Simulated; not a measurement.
# TlI: strain energy, fitted

TlI, Cmcm, a = 4.544 Å, b = 12.434 Å, c = 4.921 Å. The structure is a COD entry; whether it is the stable form wasn't checked. The program: LDA, PAW, 420 eV, Γ-centred 6×4×6 mesh on 8 atoms, Gaussian smearing 0.02 eV; no spin polarisation. Series: uniaxial strain along c, with a, b and atoms relaxed; x is the strain in per cent. y is the free energy over the unstrained cell, V0 = 34.751 Å³/atom.

| x (%) | y (meV/atom) |
| --- | --- |
| -2.0 | 0.50 |
| -1.0 | ? |
| 0.0 | 0.00 |
| 1.0 | 0.16 |
| 2.0 | 0.57 |

Q: Fit y = c2 x² + c3 x³ to the other rows, turn c2 into a modulus, and predict the missing energy.

A: Least squares on the rows shown. y = 0.1344 x² + 0.004539 x³. In eV per unit strain² c2 is 1.344; this is Young's modulus along the axis (E = ½ Y V0 ε²): 2 × 1.344 × 160.2 / (34.751) = 12.4 GPa. Energies this small carry numerical noise of a few hundredths of a meV. At x = -1.0 the fit asked for gives 0.13 meV/atom. The run gave 0.11 meV/atom, so the fit is 0.02 meV/atom too high, within twice the rms miss on the fitted rows (0.01 meV/atom).

Spin–orbit coupling is left out, which can shift energies with elements as heavy as these.

Time and hardware: 9 of the runs behind this (inputs of 8 atoms) took 41 s to 4.1 min of wall time each (median 3.1 min), on one thread of Arm Neoverse V2. For example: LDA single point, 41 s; LDA cell relaxation (4 runs), 3.2 to 4.1 min each. The times give a sense of scale, and aren't a controlled comparison. The hosts were shared with other jobs. The program was a development build.
